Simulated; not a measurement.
Crystal: VH.

```
CELL_PARAMETERS angstrom
0.00000 1.96375 1.96375
1.96375 0.00000 1.96375
1.96375 1.96375 0.00000
ATOMIC_POSITIONS crystal
V 0.00000 0.00000 0.00000
H 0.50000 0.50000 0.50000
```

The cell comes from a database or a generator and needn't be the stable form of this composition.

Base run:

| Quantity | Value |
| --- | --- |
| Program | unnamed code |
| Functional | PBE |
| Potentials or basis | built-in PAW |
| Cutoff | 420 eV (not typed: the program's choice for these potentials) |
| k mesh | 10 × 10 × 10 |
| Occupations | fermi-dirac, width 0.05 eV |
| Spin | collinear spin, ferromagnetic start |
| Starting moments | [2.0, 0.0] μB |
| Fixed moment | 2 μB |

Its results: pressure 16.4 GPa; site moments V +1.26; H +0.08 μB.

**Question.** The run is repeated on the same cell with these changes: fixed moment from 2 μB to 2.5 μB; moments at the start from [2.0, 0.0] to [2.5, 0.0]. What comes out?

**Answer.** Pressure 25.1 GPa; site moments V +1.57; H +0.09 μB.

Caveats: the total moment is fixed, so each spin has its own Fermi level; the thresholds are loose for stress.

Cost: of two timed runs behind this (PBE single point; inputs of 2 atoms), the shorter took 0.72 s of wall time and the longer 0.96 s, on 2 threads of Arm Neoverse V2. The hosts were shared, so the times are rough. The program was a development build.
